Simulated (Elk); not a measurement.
# Momentum density of Sb (R-3m)

```
CELL_PARAMETERS angstrom
2.15420 1.24373 3.75800
-2.15420 1.24373 3.75800
0.00000 -2.48746 3.75800
ATOMIC_POSITIONS crystal
Sb 0.23349 0.23349 0.23349
Sb 0.76651 0.76651 0.76651
```

The conventional cell has a = 4.308 Å, b = 4.308 Å, c = 11.274 Å, α = 90.00°, β = 90.00°, γ = 120.00°. Sb (atom 1) has 3 Sb at 2.91 Å as nearest neighbours.

Computed, not measured; unless marked otherwise by PBEsol, all-electron APW+lo in Elk 11.2.3 with local patches, scalar-relativistic. k mesh 8×8×8, Fermi-Dirac smearing of 0.027 eV, RKmax 7.5. Cell and positions are as listed in the database, not relaxed.

The momentum density of the 30 electrons in bands (cores left out) is summed up to 8 bohr⁻¹ and integrated over planes: J(p) = ∬ ρ(p) d²p⊥, in electrons a cell per bohr⁻¹, impulse approximation, no correlation correction.

(1) What are the directional profiles (Cartesian directions)?

(2) How many electrons have |p| along the first direction under 4 bohr⁻¹?

## Answers

(1) 

```json
{"p (bohr⁻¹)": "0.00", "J[x]": "10.852", "J[y]": "10.745", "J[z]": "10.703"}
{"p (bohr⁻¹)": "0.25", "J[x]": "10.214", "J[y]": "10.232", "J[z]": "10.287"}
{"p (bohr⁻¹)": "0.50", "J[x]": "8.522", "J[y]": "8.675", "J[z]": "8.606"}
{"p (bohr⁻¹)": "0.75", "J[x]": "6.117", "J[y]": "5.987", "J[z]": "5.920"}
{"p (bohr⁻¹)": "1.00", "J[x]": "4.022", "J[y]": "4.049", "J[z]": "4.106"}
{"p (bohr⁻¹)": "1.25", "J[x]": "3.618", "J[y]": "3.618", "J[z]": "3.629"}
{"p (bohr⁻¹)": "1.50", "J[x]": "3.342", "J[y]": "3.335", "J[z]": "3.335"}
{"p (bohr⁻¹)": "1.75", "J[x]": "2.985", "J[y]": "2.996", "J[z]": "3.000"}
{"p (bohr⁻¹)": "2.00", "J[x]": "2.610", "J[y]": "2.607", "J[z]": "2.611"}
{"p (bohr⁻¹)": "2.25", "J[x]": "2.213", "J[y]": "2.202", "J[z]": "2.200"}
{"p (bohr⁻¹)": "2.50", "J[x]": "1.793", "J[y]": "1.808", "J[z]": "1.810"}
{"p (bohr⁻¹)": "2.75", "J[x]": "1.450", "J[y]": "1.448", "J[z]": "1.448"}
{"p (bohr⁻¹)": "3.00", "J[x]": "1.151", "J[y]": "1.141", "J[z]": "1.142"}
{"p (bohr⁻¹)": "3.25", "J[x]": "0.879", "J[y]": "0.884", "J[z]": "0.884"}
{"p (bohr⁻¹)": "3.50", "J[x]": "0.670", "J[y]": "0.672", "J[z]": "0.671"}
{"p (bohr⁻¹)": "3.75", "J[x]": "0.501", "J[y]": "0.497", "J[z]": "0.497"}
{"p (bohr⁻¹)": "4.00", "J[x]": "0.361", "J[y]": "0.363", "J[z]": "0.362"}
```

(2) Twice the area under J[x] is 27.85 (the cutoff trims the planes, and the coarse grid in p adds an error of a per cent or so) of 30; the rest lies at higher momentum, in the tails that orthogonality to the cores and any tightly bound shells give, or beyond the cutoff.

Caveats: this read-out of Elk was held against a second program or published values on a few crystals only; momentum cutoff trims the tails of tight shells; anisotropy of a metal carries mesh noise.

Run time: the Elk run behind this (2 atoms in its input, one SCF iteration) needed 2.9 min of wall time on one thread of Arm Neoverse V1. The command was `OMP_NUM_THREADS=1 elk`. The host was shared with other jobs, which can slow a run.
